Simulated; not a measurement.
The calculation used an electronic-structure code, DFT PBE, scalar-relativistic, plane waves, PAW. All cells share a 420 eV cutoff and Γ-centred k meshes spaced at most 0.3 Å⁻¹ (0.19 for metals, 2π included).

These are static lattice energies at zero pressure. Only the structures computed here compete, so a lower one can exist. The k mesh leaves about 4 meV/atom of noise in metals. Spin–orbit coupling is left out. No run is spin-polarised.

(1) Which is lower for YHg, the zinc blende or the caesium chloride structure, and by how much?

(2) Which is lower for YHg, the zinc blende or the CoSn (Y on Co sites) structure, and by how much?

(3) Which is lower for YHg, the CoSn (Y on Co sites) or the caesium chloride structure, and by how much?

Results:

(1) The caesium chloride structure, by 827 meV/atom. It takes 25.9 Å³/atom against 38.5.

(2) The CoSn (Y on Co sites) structure, by 426 meV/atom. It takes 32.8 Å³/atom against 38.5.

(3) The caesium chloride structure, by 401 meV/atom. It takes 25.9 Å³/atom against 32.8.

Time and hardware: 8 of the runs behind this (PBE cell relaxation; inputs of 2 to 6 atoms) needed 8.9 s to 7.9 min of wall time each (median 18 s), on 1 to 2 threads of various AMD EPYC, Arm Neoverse and Intel Xeon processors (where recorded). Some hosts were shared with other jobs. The program was a development build.
